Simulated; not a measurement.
YOF: why energy differences converge before total energies

Level of theory: DFT PBE, scalar-relativistic, plane waves, PAW.

```yaml
crystal:
  lattice:
    - [3.83227, 0.00000, 0.00000]
    - [0.00000, 3.83227, 0.00000]
    - [0.00000, 0.00000, 5.44666]
  atoms:
    - { symbol: Y, position: [0.50000, 0.00000, 0.71148] }
    - { symbol: Y, position: [0.00000, 0.50000, 0.28852] }
    - { symbol: O, position: [0.00000, 0.00000, 0.50000] }
    - { symbol: O, position: [0.50000, 0.50000, 0.50000] }
    - { symbol: F, position: [0.50000, 0.50000, 0.00000] }
    - { symbol: F, position: [0.00000, 0.00000, 0.00000] }
```

```json
{
  "Γ-centred k-mesh": "6×6×4",
  "occupation rule": "Gaussian smearing, 0.02 eV",
  "spin treatment": "unpolarised"
}
```

A second cell has all atoms moved and the lattice slightly strained:

```yaml
crystal:
  lattice:
    - [3.75265, -0.04392, -0.04860]
    - [-0.04392, 3.77174, 0.01195]
    - [-0.06907, 0.01699, 5.59219]
  atoms:
    - { symbol: Y, position: [0.44874, 0.98599, 0.72876] }
    - { symbol: Y, position: [0.97582, 0.49592, 0.31964] }
    - { symbol: O, position: [0.96318, 0.02409, 0.50231] }
    - { symbol: O, position: [0.51367, 0.45845, 0.50989] }
    - { symbol: F, position: [0.51335, 0.48590, 0.00808] }
    - { symbol: F, position: [0.04094, 0.94281, 0.99817] }
```

It ran on a 6×6×4 mesh. Both were run at several values of the cutoff; energies per atom at zero smearing, errors against the largest value (600 eV), which isn't proved converged itself.

```csv
cutoff,"error, first cell (meV)","error, second cell (meV)"
200 eV,5801.15,5785.56
250 eV,1571.14,1569.66
300 eV,366.11,365.92
350 eV,69.50,68.56
420 eV,3.59,3.63
```

Problem. At the largest value the second cell lies 153.68 meV/atom above the first. What is the error of that difference at each value, and where does each quantity come within 1 meV/atom?

Solution. The error of the difference is the second cell's error less the first's:
| cutoff | difference (meV) | its error (meV) |
| --- | --- | --- |
| 200 eV | 138.09 | -15.59 |
| 250 eV | 152.21 | -1.48 |
| 300 eV | 153.49 | -0.19 |
| 350 eV | 152.74 | -0.94 |
| 420 eV | 153.72 | 0.03 |

No value below the largest brings the first cell's total energy within 1 meV/atom, while the difference is there from 300 eV on. Most of the error cancels, by a factor of about 372 in the median. A missing short wave mostly misdescribes the region near each nucleus, which both cells share; what doesn't cancel comes largely from the change of volume and bonding.

Run times: 12 timed runs behind this (PBE single point; inputs of 6 atoms) needed 2.3 to 22 s of wall time each (median 7 s), on one thread of Intel Xeon Platinum 8259CL (Skylake/Cascade Lake) or Intel Xeon at 2.7 GHz. Launch command: `dft run input.yaml --threads 1 --pin off --max-ram 2560MiB --backend cpu --events-out ev --progress --plain --runs-dir out`. The hosts were shared, so the times are rough. The program was a development build.
